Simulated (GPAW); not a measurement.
The system is ZnS (Wurtzite-2H).

```
Zn S
1.0
     3.81100    0.00000    0.00000
    -1.90550    3.30042    0.00000
     0.00000    0.00000    6.23400
Zn S
2 2
Cartesian
  1.9055 1.1001 3.1170
  0.0000 2.2003 0.0000
  1.9055 1.1001 5.5171
  0.0000 2.2003 2.4001
```

```yaml
Program: GPAW 26.7.0
Task: relaxation of cell and atoms
Functional: TPSS
Dispersion: D3(BJ)
Potentials_or_basis: GPAW PAW data sets (gpaw-data 1.2.1)
Cutoff: 600 eV
Basis: pw
k_mesh: 6 × 6 × 3
Occupations: fermi-dirac, width 0.05 eV
Spin: no spin polarisation
```

At the start: pressure -1.5 GPa; volume 19.60 Å³/atom.

**Question.** Where does the relaxation end?

**Answer.** Over 8 steps the energy falls by 7.6 meV/atom and the volume is 19.20 Å³/atom (-2.1 %); space group P6_3mc (No. 186, to 0.05 Å).

Step by step:
```tsv
step	energy change (eV)	largest force (eV/Å)	pressure (GPa)	volume (Å³)
1	0.0000	0.3311	-1.46	78.41
2	-0.0078	0.2843	-1.37	78.26
3	-0.0268	0.0931	-0.47	77.24
4	-0.0282	0.0038	-0.61	77.36
5	-0.0285	0.0016	-0.53	77.28
6	-0.0297	0.0163	0.14	76.63
7	-0.0298	0.0131	0.12	76.65
8	-0.0302	0.0069	-0.03	76.78
```

Final structure:
```yaml
crystal:
  lattice:
    - [3.78232, 0.00000, 0.00000]
    - [-1.89116, 3.27559, 0.00000]
    - [0.00000, 0.00000, 6.19738]
  atoms:
    - { symbol: Zn, position: [0.66667, 0.33333, 0.50540] }
    - { symbol: Zn, position: [0.33333, 0.66667, 0.00536] }
    - { symbol: S, position: [0.66667, 0.33333, 0.87958] }
    - { symbol: S, position: [0.33333, 0.66667, 0.37966] }
```

Caveat: the real-space grid changes only in steps as the cell moves; the PAW data sets were made with another functional, which shifts forces and pressure a little.

Timing: the TPSS+D3(BJ) cell relaxation behind this (4 atoms in its input) took 12 min of wall time on one thread of Arm Neoverse V2. The host was shared with other jobs.
